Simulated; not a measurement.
input.yaml

```yaml
crystal:
  lattice:
    - [0.0, 2.5462495122, 2.5462495122]
    - [2.5462495122, 0.0, 2.5462495122]
    - [2.5462495122, 2.5462495122, 0.0]
  atoms:
    - { symbol: Zn, position: [0.0, 0.0, 0.0] }
    - { symbol: F, position: [0.25, 0.25, 0.25] }
    - { symbol: F, position: [0.75, 0.75, 0.75] }
basis:
  ecutwfc: 420
kpoints:
  mp_grid: { grid: [8, 8, 8] }
hamiltonian:
  xc: pbesol
scf:
  occupations: { method: gaussian, width: 0.02 }
output:
  forces: true
  stress: true
  eigenvalues: true
```

Command:
```bash
dft run input.yaml --threads 1 --pin off --max-ram 1331MiB --backend cpu --events-out ev --progress --plain --runs-dir out
```

Computed with DFT PBEsol, scalar-relativistic, plane waves, PAW.

Abridged output (iterations and final results):

```
SCF iter   1: F=—  HF=-4882.690368 eV  |F-HF|=—  |Δ(HF+E_count)|=         —  Δρ=1.83e-2  dr2=7.03e-2  ethr=1.77e-3  ⟨swp⟩=5.4  Hψ=2268  notcnv=0
SCF iter   2: F=—  HF=-4882.674128 eV  |F-HF|=—  |Δ(HF+E_count)|=   1.62e-2  Δρ=8.55e-3  dr2=1.30e-2  ethr=2.71e-4  ⟨swp⟩=2.1  Hψ=1219  notcnv=0
SCF iter   3: F=—  HF=-4882.670192 eV  |F-HF|=—  |Δ(HF+E_count)|=   3.94e-3  Δρ=7.42e-4  dr2=1.10e-4  ethr=5.01e-5  ⟨swp⟩=2.1  Hψ=948  notcnv=0
SCF iter   4: F=—  HF=-4882.670253 eV  |F-HF|=—  |Δ(HF+E_count)|=   6.10e-5  Δρ=5.28e-4  dr2=4.00e-5  ethr=4.22e-7  ⟨swp⟩=2.0  Hψ=878  notcnv=0
SCF iter   5: F=—  HF=-4882.670275 eV  |F-HF|=—  |Δ(HF+E_count)|=   2.26e-5  Δρ=2.48e-5  dr2=8.41e-8  ethr=1.54e-7  ⟨swp⟩=2.1  Hψ=871  notcnv=0
SCF iter   6: F=-4882.670276 eV  HF=-4882.670276 eV  |F-HF|=7.13e-8  |Δ(HF+E_count)|=   7.32e-7  Δρ=6.65e-6  dr2=6.43e-9  ethr=3.23e-10  ⟨swp⟩=3.0  Hψ=2093  notcnv=0
SCF 1 converged in 6 iterations: F = -4882.670276 eV  dr2 = 6.43e-9
SCF converged after 6 iterations
Free energy (F): -4882.670276 eV
Harris-Foulkes:  -4882.670276 eV  (|F-HF|=7.13e-8)
Internal energy: -4882.670276 eV  (E = F + TS)
E sigma→0 (E₀):  -4882.670276 eV
Fermi energy:    5.576307 eV
--- Per-component energies (eV) ---
  E_band       = -33.686689
  E_kinetic    = 541.286684
  E_local      = -2687.260387  (includes V_loc(G=0)·N_el)
  E_nonlocal   = 773.047089
  E_hartree    = 1067.481688
  E_xc         = -289.637100
  E_vxc        = -251.281540  (∫ρ·V_xc dr)
  E_paw        = -2187.863310  (= ΣΔE_a)
  E_vpaw       = -544.446386  (= ΣTr[D̂ρ^β])
  E_aug_tail   = 0.003792  (compensation charges beyond the density's cutoff)
  E_ewald      = -2100.610973
  E_core_change = 0.882240  (= ΣΔE_core)
  E_smearing   =  0.000000  (= −TS)
--- Forces (eV/Å), atoms counted from 1 ---
  atom   1  Zn     0.00000000     0.00000000     0.00000000
  atom   2  F      0.00000000     0.00000000     0.00000000
  atom   3  F      0.00000000     0.00000000     0.00000000
--- Stress (GPa, compression-positive) ---
       -6.928175       0.000000       0.000000
        0.000000      -6.928175       0.000000
        0.000000       0.000000      -6.928175
  P = ⅓ Tr σ = -6.9282 GPa (-69.282 kbar)
--- Band table (eV; the first three rows and the last of 29) ---
  k-point 0: bands = ["-17.2773", "-15.6108", "-0.5604", "-0.5604", "-0.5604", "0.9502", "0.9502", "2.9875", "2.9875", "2.9875", "3.2335", "3.2335", "3.2335", "7.1344", "16.3437", "16.3437", "16.3437"]
  k-point 1: bands = ["-17.2061", "-15.6710", "-0.4974", "-0.4974", "-0.4127", "0.9237", "0.9237", "2.3819", "2.8231", "2.8231", "3.1903", "3.2909", "3.2909", "7.7863", "15.7486", "16.5960", "16.5960"]
  k-point 2: bands = ["-17.0080", "-15.8411", "-0.3369", "-0.3369", "-0.0030", "0.8845", "0.8845", "1.4985", "2.4723", "2.4723", "2.7198", "3.3518", "3.3518", "9.1690", "14.8250", "17.2496", "17.2496"]
  k-point 28: bands = ["-16.3567", "-16.3567", "-0.7316", "-0.5237", "0.5914", "0.5914", "0.6330", "1.1130", "1.5118", "2.3196", "2.3196", "3.5206", "4.0180", "11.8245", "16.0656", "16.1261", "16.1261"]
```

Self-consistency was reached.

The PBEsol single point behind this (3 atoms in its input) took 3.5 s (wall time) on one thread (processor not recorded). The program was a development build.
